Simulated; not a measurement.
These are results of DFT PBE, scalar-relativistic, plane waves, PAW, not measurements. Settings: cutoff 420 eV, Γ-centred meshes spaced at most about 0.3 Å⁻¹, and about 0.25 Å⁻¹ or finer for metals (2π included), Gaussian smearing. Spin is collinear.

Temperature and zero-point effects are left out.

**Question.** Order these relaxed structures of MnFeGe by energy, lowest first, with the energy over the lowest of them.
A.
(parallel moments up to 2.6 μB)
```
Mn Ge Fe
1.0
     3.98479    0.00000    0.00000
     0.00000    3.98479    0.00000
     0.00000    0.00000    5.55498
Mn Ge Fe
2 2 2
Direct
  0.00000 0.00000 0.00000
  0.50000 0.50000 0.00000
  0.50000 0.00000 0.74320
  0.00000 0.50000 0.25680
  0.00000 0.00000 0.50000
  0.50000 0.50000 0.50000
```

B.
(opposed, unequal moments (Mn +2.9, Fe +2.1, Fe -1.1 μB))
```
Mn Ge Fe
1.0
     1.92365    1.11062    6.70031
    -1.92365    1.11062    6.70031
     0.00000   -2.22124    6.70031
Mn Ge Fe
2 2 2
Direct
  0.22704 0.22704 0.22704
  0.77296 0.77296 0.77296
  0.38075 0.38075 0.38075
  0.61925 0.61925 0.61925
  0.50000 0.50000 0.50000
  0.00000 0.00000 0.00000
```

C.
(parallel moments up to 2.4 μB)
```
Mn Ge Fe
1.0
     4.09651    0.00000    0.00000
    -2.04826    3.54768    0.00000
     0.00000    0.00000    5.04061
Mn Ge Fe
2 2 2
Cartesian
  0.0000 0.0000 0.0000
  0.0000 0.0000 2.5203
  0.0000 2.3651 1.2602
  2.0483 1.1826 3.7805
  0.0000 2.3651 3.7805
  2.0483 1.1826 1.2602
```

**Answer.** C (0 meV/atom), A (245 meV/atom), B (391 meV/atom). Forms: C P6_3/mmc; A P4/nmm; B R-3m. Counting Ge atoms around Fe and Mn (those within 1.25 times the shortest such distance or 1.15 times the sum of covalent radii; a plus sign parts nearer from farther groups; a slash parts the counts of unlike sites): C has Mn 6, Fe 5; A has Mn 4, Fe 4; B has Mn 3+1, Fe 2/6. Origin: A and B, invented; C, reached from a Materials Project cell.

Another magnetic order may lie lower. Cells relaxed within their symmetry can be saddle points. Some types were kept out of the candidates beforehand, so the set may lack a known form.
